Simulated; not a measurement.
A sound run on GdZn (Pm-3m), volume scaled by 1.25 (DFT, LDA, PAW with the program's default frozen-core files, scalar-relativistic):

```yaml
crystal:
  lattice:
    - [3.8973723543, 0.0, 0.0]
    - [0.0, 3.8973723543, 0.0]
    - [0.0, 0.0, 3.8973723543]
  atoms:
    - { symbol: Gd, position: [0.0, 0.0, 0.0], spin: 7.0 }
    - { symbol: Zn, position: [0.5, 0.5, 0.5] }
magnetization:
  spin_polarized: true
kpoints:
  mp_grid: { grid: [11, 11, 11] }
scf:
  occupations: { method: fermi_dirac, width: 0.05 }
hamiltonian:
  xc: lda
  pseudopotentials: { kind: paw }
output:
  forces: true
  stress: true
  eigenvalues: true
  populations: true
```

It converged in 11 iterations. Site moments (μB): Gd1 7.02, Zn2 0.03. Cell moment 7.27 μB. Pressure -10.98 GPa.

The input is then changed, output keys apart:

```diff
+  eigensolver: { kind: davidson }
+basis:
+  ecutwfc: "51.4 Ry"
```

Task: How does the run end?

Result: The run converged. Free energy -12373.0250 eV against -12373.0216 eV, cell moment 7.27 μB, pressure -10.98 GPa.
```
Gd: projections on atomic orbitals take those of the free atom [Kr 4d10] 4f7 5s2 5p6 5d1 6s2, of charge +0.00 (hamiltonian.pseudopotentials.projection_atoms); the dataset's partial waves leave at most 2.5e-4 of an orbital's norm unspanned inside its sphere
Engine: dft
Pseudopotentials: kind: paw
Pseudopotential: Gd, paw, valence charge 18, recommended cutoff 420 eV (normal), Gd.paw
Pseudopotential: Zn, paw, valence charge 12, recommended cutoff 420 eV (normal), Zn.paw
Functional definition: SPW92
  exchange = slater_x
  correlation = pw_c
Crystal: 2 atoms, lattice volume = 59.199 Å³
Basis set: ecut = 699.3326265218916 eV, 2517 PW (Γ)
Bands: 23, of which v1, the nominal top of the filled ones, is band 15 counted from 1 (14 counted from 0)
Symmetry: 48 space group operations
Space group: Pm-3m (ITA 221), of the structure as read, at distance tolerance 3.9e-5 Å
Magnetic group: BNS 221.92 (UNI 1594), of the structure as read, at distance tolerance 3.9e-5 Å
k-points: 56 of 1331
Non-local potential: Gd, projectors of the file, l = 0: 3, l = 1: 2, l = 2: 2, l = 3: 3
Non-local potential: Zn, projectors of the file, l = 0: 2, l = 1: 2, l = 2: 3, l = 3: 1
PAW form: soft (Blöchl's): semilocal exchange-correlation on the pseudo side does not see the compensation charge
[...]
  atom   2  Zn     0.00000000    -0.00000000     0.00000000
  max |Σ_I F_I| component: 6.46e-29 eV/Å
--- Stress (GPa, compression-positive) ---
      -10.983262       0.000000       0.000000
        0.000000     -10.983262      -0.000000
        0.000000      -0.000000     -10.983262
  P = ⅓ Tr σ = -10.9833 GPa (-109.833 kbar)
--- Band table (eV; the first three rows and the last of 112) ---
  k-point 0 ↑: bands = ["-36.5413", "-13.9113", "-13.9113", "-13.9113", "1.9241", "1.9241", "2.0145", "2.0145", "2.0145", "2.5240", "4.2042", "4.2042", "4.2042", "4.2234", "4.2234", "4.2234", "4.2372", "8.5754", "8.5754", "12.1017", "12.1017", "12.1017", "12.7209"]
  k-point 1 ↑: bands = ["-36.5407", "-13.9259", "-13.9100", "-13.9100", "1.9260", "1.9322", "2.0127", "2.0127", "2.0149", "2.6238", "4.2004", "4.2060", "4.2060", "4.2227", "4.2249", "4.2249", "4.2373", "8.5605", "8.6027", "11.5879", "11.5879", "12.1111", "12.1568"]
  k-point 2 ↑: bands = ["-36.5391", "-13.9648", "-13.9068", "-13.9068", "1.9313", "1.9534", "2.0078", "2.0078", "2.0160", "2.9172", "4.1910", "4.2103", "4.2103", "4.2210", "4.2294", "4.2294", "4.2376", "8.3538", "8.6784", "10.9506", "10.9506", "11.5707", "12.1366"]
  k-point 55 ↓: bands = ["-33.5813", "-11.8436", "-11.8431", "-11.8431", "1.9676", "1.9713", "1.9713", "2.1001", "2.1001", "6.8684", "7.7617", "7.7617", "8.2238", "9.0805", "9.0815", "9.0815", "9.1401", "9.1459", "9.1459", "9.5506", "13.1882", "13.2963", "13.2963"]
--- Löwdin populations: 2 sites ---
  site symbol       q [e]    m [muB]
     0     Gd     18.3742     7.2551
     1     Zn     11.1961    -0.0241
  spilling = 0.014325 (of n_electrons = 30.000000)
```

Of two timed runs behind this (inputs of 2 atoms), the shorter took 13 s of wall time and the longer 31 s, on one thread of Arm Neoverse V2. Launch command: `dft run input.yaml --threads 1 --pin off --max-ram 3072MiB --backend cpu --events-out ev --progress --plain --runs-dir out`. The hosts were shared with other jobs. The program was a development build.
